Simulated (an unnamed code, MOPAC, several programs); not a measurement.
Energy against volume for LaO₂H (P2_1/m) from a database of computed structures, at fixed shape and fractional coordinates, computed by several methods (PBE and r2SCAN, where shown, with plane waves in the unnamed code); the cell shown is that of r2SCAN. With free coordinates or axes held, a curve is too stiff, and on another method's shape its minimum isn't the method's own volume. Space group P2_1/m (No. 11), monoclinic; a = 4.448 Å, b = 3.943 Å, c = 6.425 Å, β = 107.3° in the conventional setting, 13.44 Å³ an atom. Around La lie 7 O at 2.40–2.63 Å; around H lie 1 O at 0.96 Å; around O lie 4 La at 2.40–2.43 Å; around O lie 1 H at 0.96 Å and 3 La at 2.55–2.63 Å. No spin polarisation and no zero-point or thermal motion. Energies count from each curve's lowest point; fits are third-order Birch-Murnaghan.

```cif
data_structure
_symmetry_space_group_name_H-M 'P 1'
_symmetry_Int_Tables_number 1
_cell_length_a 4.4475
_cell_length_b 3.9425
_cell_length_c 6.4247
_cell_angle_alpha 90.000
_cell_angle_beta 107.319
_cell_angle_gamma 90.000
_cell_volume 107.55
loop_
_atom_site_label
_atom_site_type_symbol
_atom_site_fract_x
_atom_site_fract_y
_atom_site_fract_z
_atom_site_occupancy
La1 La 0.33016 0.75000 0.69285 1
La2 La 0.66984 0.25000 0.30715 1
H1 H 0.02175 0.25000 0.93068 1
H2 H 0.97825 0.75000 0.06932 1
O1 O 0.24033 0.25000 0.46230 1
O2 O 0.75967 0.75000 0.53770 1
O3 O 0.24192 0.25000 0.94008 1
O4 O 0.75808 0.75000 0.05992 1
```

Q: PBE, on the shape of its own relaxed cell, gives
```
V (Å³/atom)  E (meV/atom)
     12.832         19.89
     13.241          4.71
     13.651          0.00
     14.060          4.23
     14.470         16.11
```
What equilibrium volume and bulk modulus follow?

A: V₀ = 13.65 Å³ an atom and B₀ = 116 GPa.

PM7 (MOPAC), on the shape of the cell shown, as a cluster of 96 atoms at the zone centre:
```
V (Å³/atom)  E (meV/atom)
     11.830          0.00
     12.637          8.20
     13.443         55.00
     14.250        126.98
     15.056        212.86
```
The lowest point is an end point, so the minimum isn't bracketed.

r2SCAN, on the shape of its own relaxed cell:
```csv
V (Å³/atom),E (meV/atom)
12.637,21.16
13.040,5.02
13.443,0.00
13.847,4.50
14.250,17.16
```
V₀ = 13.44 Å³ an atom and B₀ = 126 GPa.

light PBE (260 eV, its own mesh), on the shape of the cell shown:
```
V (Å³/atom)  E (meV/atom)
     12.368         63.99
     12.906         24.86
     13.443          0.00
     13.981          7.87
     14.519         31.33
     15.056         43.27
```
The points scatter about a smooth fit, as a low cutoff and a light mesh can make them, so no fit is quoted.

Wall times, where recorded: PBE single point in the unnamed code (11 runs, 8 atoms), 0.8 to 8.4 s each on 2 threads; r2SCAN single point in the unnamed code (5 runs, 8 atoms), 17 to 20 s each on 2 threads. They ran on Arm Neoverse V1. The hosts were shared, and the unnamed code was a development build.
